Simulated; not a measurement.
Input for the program (plane-wave DFT, PAW):

```yaml
crystal:
  lattice:
    - [5.714179, -0.533467, 0.558647]
    - [-0.545073, 5.399032, -0.056304]
    - [0.656214, -0.099251, 5.797392]
  atoms:
    - { symbol: Sn, position: [0.5206002417, 0.1589140134, 0.9199139904] }
    - { symbol: Sn, position: [0.2922362429, 0.6596461901, 0.3510436199] }
    - { symbol: Sn, position: [0.9286818834, 0.7266816898, 0.9170557572] }
    - { symbol: Sn, position: [0.7777166474, 0.6811100282, 0.4397682674] }
    - { symbol: Au, position: [0.4202121824, 0.6409903593, 0.863521064] }
    - { symbol: Au, position: [0.0344454538, 0.2338675069, 0.8501328158] }
    - { symbol: Au, position: [0.4104448624, 0.1837144225, 0.4224283238] }
    - { symbol: Au, position: [0.9213528151, 0.2003430581, 0.3762608254] }
basis:
  ecutwfc: 420
kpoints:
  mp_grid: { grid: [6, 6, 6] }
hamiltonian:
  xc: pbesol
scf:
  occupations: { method: gaussian, width: 0.1 }
  n_extra_bands: 8
output:
  forces: true
  stress: true
  eigenvalues: true
  populations: true
  dos:
    method: { smearing: { sigma: 0.1, scheme: gaussian } }
    projected: true
    de: 0.02
```

Run as
```bash
dft run input.yaml --threads 2 --pin off --max-ram 5120MiB --backend cpu --events-out ev --progress --plain --runs-dir out
```

Method: DFT PBEsol, scalar-relativistic, plane waves, PAW.

From the run's log, abridged:

```
scf.n_extra_bands = 8 over 66 filled bands (N_el = 132.0): the run solves 74 bands
Pseudopotentials: kind: paw
Pseudopotential: Sn, paw, valence charge 14, recommended cutoff 420 eV (normal)
Pseudopotential: Au, paw, valence charge 19, recommended cutoff 420 eV (normal)
Functional definition: PBEsol
Crystal: 8 atoms, lattice volume = 175.209 Å³
Basis set: ecut = 420 eV, 3413 PW (Γ), exchange–correlation on 80×80×80 points (8 copies of the dense FFT grid, shifted against one another)
Bands: 74, of which v1, the nominal top of the filled ones, is band 66 counted from 1 (65 counted from 0)
Symmetry: 1 space group operations
Space group: P1 (ITA 1), of the structure as read, at distance tolerance 5.6e-5 Å
k-points: 112 of 216 (time reversal used)
Initial density: superposition of atomic densities (neutral atoms: chi_scale 0, normalization atom), corrected by the library's trained network
Initial wavefunctions: pseudopotential atomic-orbital guess
Functional: x = pbesol(κ = 0.804, μ = 0.12345679), c = pbesol(β = 0.046)
SCF iter   1: F=—  HF=-75827.926905 eV  |F-HF|=—  |Δ(HF+E_count)|=         —  Δρ=4.79e-3  dr2=4.13e-2  ethr=1.77e-3  ⟨swp⟩=5.7  Hψ=31293  notcnv=0
SCF iter   2: F=—  HF=-75827.917644 eV  |F-HF|=—  |Δ(HF+E_count)|=   9.26e-3  Δρ=2.05e-3  dr2=6.94e-3  ethr=3.13e-5  ⟨swp⟩=2.4  Hψ=14255  notcnv=0
SCF iter   3: F=—  HF=-75827.916005 eV  |F-HF|=—  |Δ(HF+E_count)|=   1.64e-3  Δρ=5.84e-4  dr2=7.07e-4  ethr=5.26e-6  ⟨swp⟩=2.1  Hψ=13358  notcnv=0
SCF iter   4: F=—  HF=-75827.915879 eV  |F-HF|=—  |Δ(HF+E_count)|=   1.26e-4  Δρ=1.36e-4  dr2=6.62e-5  ethr=5.36e-7  ⟨swp⟩=2.6  Hψ=13571  notcnv=0
SCF iter   5: F=—  HF=-75827.915861 eV  |F-HF|=—  |Δ(HF+E_count)|=   1.84e-5  Δρ=5.77e-5  dr2=1.01e-5  ethr=5.02e-8  ⟨swp⟩=2.0  Hψ=13641  notcnv=0
SCF iter   6: F=—  HF=-75827.915859 eV  |F-HF|=—  |Δ(HF+E_count)|=   1.72e-6  Δρ=1.56e-5  dr2=8.82e-7  ethr=7.66e-9  ⟨swp⟩=2.2  Hψ=12260  notcnv=0
SCF iter   7: F=—  HF=-75827.915859 eV  |F-HF|=—  |Δ(HF+E_count)|=   7.21e-8  Δρ=5.69e-6  dr2=1.04e-7  ethr=6.68e-10  ⟨swp⟩=2.0  Hψ=11172  notcnv=0
SCF iter   8: F=-75827.915859 eV  HF=-75827.915859 eV  |F-HF|=1.54e-8  |Δ(HF+E_count)|=   1.28e-8  Δρ=2.75e-6  dr2=1.97e-8  ethr=7.58e-11  ⟨swp⟩=9.4  Hψ=34900  notcnv=0
SCF 1 converged in 8 iterations: F = -75827.915859 eV  dr2 = 1.97e-8
SCF converged after 8 iterations
Free energy (F): -75827.915859 eV
Harris-Foulkes:  -75827.915859 eV  (|F-HF|=1.54e-8)
Internal energy: -75827.900676 eV  (E = F + TS)
E sigma→0 (E₀):  -75827.908267 eV
Entropy (-TS):   -0.015183 eV (-1.898 meV/atom)
Fermi energy:    14.604902 eV
--- Per-component energies (eV) ---
  E_band       = -1423.968596
  E_kinetic    = 3170.053799
  E_local      = -11854.113835  (includes V_loc(G=0)·N_el)
  E_nonlocal   = 183.574073
  E_hartree    = 5719.631123
  E_xc         = -2426.034878
  E_vxc        = -1489.604474  (∫ρ·V_xc dr)
  E_paw        = -54522.264840  (= ΣΔE_a)
  E_vpaw       = -2873.149643  (= ΣTr[D̂ρ^β])
  E_aug_tail   = 0.005469  (compensation charges beyond the density's cutoff)
  E_ewald      = -16101.128862
  E_core_change = 2.377275  (= ΣΔE_core)
  E_smearing   = -0.015183  (= −TS)
--- Forces (eV/Å), atoms counted from 1 ---
  atom   1  Sn     0.12322796    -0.07961609     0.05139776
  atom   2  Sn     0.03130715    -0.01494635    -0.05685367
  atom   3  Sn    -0.01844524     0.04339055     0.00620842
  atom   4  Sn    -0.14122493    -0.01339274     0.06583049
  atom   5  Au    -0.02008209     0.04098299    -0.05740276
  atom   6  Au    -0.01794521     0.01027292     0.02118832
  atom   7  Au     0.06641089    -0.00229118     0.00633450
  atom   8  Au    -0.02324099     0.01560940    -0.03669875
--- Stress (GPa, compression-positive) ---
       -0.235107      -0.388049       0.290079
       -0.388049       0.773052      -0.526199
        0.290079      -0.526199      -0.359799
  P = ⅓ Tr σ = 0.0594 GPa (0.594 kbar)
--- Band table (eV; the first three rows and the last of 112) ---
  k-point 0: bands = ["-91.6126", "-91.2156", "-91.1781", "-90.9126", "-43.0225", "-43.0074", "-42.9676", "-42.6739", "-42.6422", "-42.5971", "-42.5751", "-42.5366", "-42.4910", "-42.3978", "-42.2911", "-42.2093", "-7.0861", "-6.9398", "-6.9227", "-6.9170", "-6.8996", "-6.8962", "-6.8946", "-6.8768", "-6.8737", "-6.8654", "-6.8214", "-6.8106", "-6.7906", "-6.7720", "-6.7659", "-6.7392", "-6.7274", "-6.6973", "-6.6923", "-6.6251", "3.5004", "6.0879", "6.7291", "8.1277", "8.5403", "8.8855", "9.0507", "9.2427", "9.4415", "9.4758", "9.5618", "9.7005", "9.9209", "10.1292", "10.3159", "10.4133", "10.4852", "10.5553", "10.7827", "11.0189", "11.0747", "11.2233", "11.2850", "11.3502", "11.8974", "11. ...
  k-point 1: bands = ["-91.6126", "-91.2156", "-91.1781", "-90.9126", "-43.0225", "-43.0074", "-42.9676", "-42.6739", "-42.6423", "-42.5971", "-42.5751", "-42.5365", "-42.4901", "-42.3978", "-42.2911", "-42.2103", "-7.0869", "-6.9486", "-6.9190", "-6.9155", "-6.9016", "-6.8939", "-6.8847", "-6.8763", "-6.8736", "-6.8640", "-6.8231", "-6.8064", "-6.7981", "-6.7789", "-6.7569", "-6.7397", "-6.7277", "-6.7039", "-6.6912", "-6.6216", "3.6334", "5.9380", "6.7037", "7.9989", "8.5784", "8.8778", "9.0205", "9.1567", "9.3246", "9.5002", "9.6351", "9.7720", "9.8564", "10.0842", "10.1385", "10.3616", "10.4295", "10.6029", "10.8042", "10.9840", "11.1349", "11.2044", "11.4482", "11.5655", "11.8774", "12. ...
  k-point 2: bands = ["-91.6126", "-91.2156", "-91.1781", "-90.9126", "-43.0225", "-43.0074", "-42.9676", "-42.6738", "-42.6423", "-42.5972", "-42.5750", "-42.5364", "-42.4883", "-42.3978", "-42.2910", "-42.2125", "-7.0882", "-6.9516", "-6.9185", "-6.9134", "-6.9012", "-6.8925", "-6.8789", "-6.8734", "-6.8723", "-6.8655", "-6.8250", "-6.8222", "-6.7886", "-6.7795", "-6.7462", "-6.7356", "-6.7281", "-6.7157", "-6.6926", "-6.6187", "4.0223", "5.3756", "6.7677", "7.8946", "8.6321", "8.8146", "8.9734", "9.1737", "9.3289", "9.4393", "9.5667", "9.6349", "9.8394", "9.9927", "10.0849", "10.3153", "10.4404", "10.4775", "10.7593", "11.0312", "11.1738", "11.2125", "11.5640", "11.8347", "12.1148", "12.2 ...
  k-point 111: bands = ["-91.6126", "-91.2156", "-91.1781", "-90.9126", "-43.0226", "-43.0075", "-42.9677", "-42.6740", "-42.6424", "-42.5969", "-42.5729", "-42.5267", "-42.4877", "-42.3981", "-42.3028", "-42.2136", "-6.9837", "-6.9646", "-6.9115", "-6.8927", "-6.8857", "-6.8784", "-6.8731", "-6.8686", "-6.8571", "-6.8526", "-6.8402", "-6.8325", "-6.7869", "-6.7819", "-6.7786", "-6.7582", "-6.7429", "-6.7326", "-6.6839", "-6.6754", "5.8539", "6.1139", "6.5991", "6.8676", "7.9494", "8.3299", "8.5500", "8.8946", "9.1364", "9.4183", "9.5117", "9.5923", "9.8624", "9.9525", "10.0049", "10.0981", "10.1721", "10.3899", "10.4317", "10.6014", "10.6260", "10.7220", "10.7446", "10.7666", "11.1030", "11 ...
--- Löwdin populations: 8 sites ---
  site symbol q [e]
     0     Sn     14.2570
     1     Sn     14.1710
     2     Sn     14.1787
     3     Sn     14.1758
     4     Au     18.5488
     5     Au     18.6607
     6     Au     18.6614
     7     Au     18.7203
  spilling = 0.004744 (of n_electrons = 132.000000)
```

The calculation finished and met its thresholds.

It took 2.4 min on 2 threads of Intel(R) Xeon(R) Processor @ 2.50GHz (Skylake/Cascade Lake), on a shared host, peak memory 1.2 GiB.

Spin-orbit coupling is left out, which matters for the bands of heavy elements.